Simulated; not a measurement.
**Energy ranking of TiTeSe structures**

Method: DFT PBE, scalar-relativistic, plane waves, PAW. All cells share a 420 eV cutoff and Γ-centred k meshes spaced at most about 0.3 Å⁻¹ (about 0.25 or finer for metals, 2π included). Spin is collinear in cells that carry moments; the others ran without spin or lost their moments.

Energies over the elements count from the elements' standard structures at the same level, with no fitted energy shifts.

These are static total energies at zero pressure. The comparison covers the computed candidates alone. No dispersion correction is applied, so the spacing and binding between layers, chains or molecules are poorly described (P3m1, I4/mmm, P6/mmm), and this can change margins and order among such cells. These runs have no spin–orbit coupling, which can matter for Te. Kohn–Sham gaps at this level usually fall short of measured ones. The missing spin–orbit coupling can work the other way here. The reference forms of Se and Te are held partly by dispersion forces, which this level lacks. Another magnetic order may lie lower.

Invented guesses and database cells were relaxed alike, and ends that match in structure, energy and magnetic state were merged. ΔE counts from the first row. Coordination counts Se or Te atoms around Ti (for each partner element, those within 1.25 times its shortest distance or 1.15 times the sum of covalent radii, where it is the nearest in units of that sum or under 1.3; a plus sign parts groups by distance over the sum of covalent radii). The ends were matched against large subsets of the Crystallography Open Database and the Materials Project, so a missing match doesn't prove that a structure is unreported.

```tsv
#	reached from	type and space group	atoms	Å³/atom	coordination	ΔE (meV/atom)	gap on mesh (eV)	moments	in databases
1	a Materials Project cell	P3m1 (No. 156)	3	26.7	Ti 6	0	0.00	none	Materials Project
2	ZrGeTe type (P4/nmm)	P4/nmm (No. 129)	6	21.9	Ti 9	308	0.00	none	no match
3	random cell	P4/mmm (No. 123)	3	25.7	Ti 6	389	0.00	none	no match
4	random cell	I4/mmm (No. 139)	6	49.6	Ti 1+4	422	0.41	none	no match
5	random cell	P-6m2 (No. 187)	3	31.4	Ti 5	447	0.00	parallel, 0.3 μB	no match
6	SrSiNi type (P-6m2)	P-6m2 (No. 187)	3	22.3	Ti 3+6	737	0.00	none	no match
7	random cell	P6/mmm (No. 191)	6	35.2	Ti 6	954	0.00	parallel, 0.9 μB	no match
8	LiSnAu type (P6_3/mmc)	P6_3/mmc (No. 194)	6	22.5	Ti 12	1172	0.00	opposed, 1.1 μB	no match
```

The lowest: Space group P3m1 (No. 156), trigonal, a = 3.650 Å, c = 6.941 Å. Ti is surrounded by 3 Se at 2.54 Å and 3 Te at 2.81 Å; around Te lie 3 Ti at 2.81 Å; around Se lie 3 Ti at 2.54 Å. Its energy over the elements is −0.93 eV/atom. It lies below the elements, which doesn't yet make it stable against other compounds or structures. Materials Project cells can be hypothetical, and an observed structure of this formula, if there is one, may be missing.

Space group P3m1 (No. 156). a = 3.650 Å, b = 3.650 Å, c = 6.941 Å, α = 90.00°, β = 90.00°, γ = 120.00°
```csv
atom,site,symmetry,x,y,z
Ti,1a,3m.,0.0000,0.0000,0.9794
Te,1c,3m.,0.6667,0.3333,0.2462
Se,1b,3m.,0.3333,0.6667,0.7744
```

The second: Space group P4/nmm (No. 129), tetragonal, a = 4.263 Å, c = 7.227 Å. Around Ti lie 4 Se at 2.66 Å, 1 Te at 2.90 Å and 4 Te at 3.23 Å; around Te lie 1 Ti at 2.90 Å, 4 Ti at 3.23 Å, 4 Se at 3.47 Å and 4 Te at 3.48 Å; Se has 4 Ti at 2.66 Å, 4 Se at 3.01 Å and 4 Te at 3.47 Å. Counting Se or Te atoms around Ti, the first has Ti 6 and the second has Ti 9. Cells relaxed within their symmetry can be saddle points. Some candidate types were left out of the draw beforehand, so a known form may be missing.
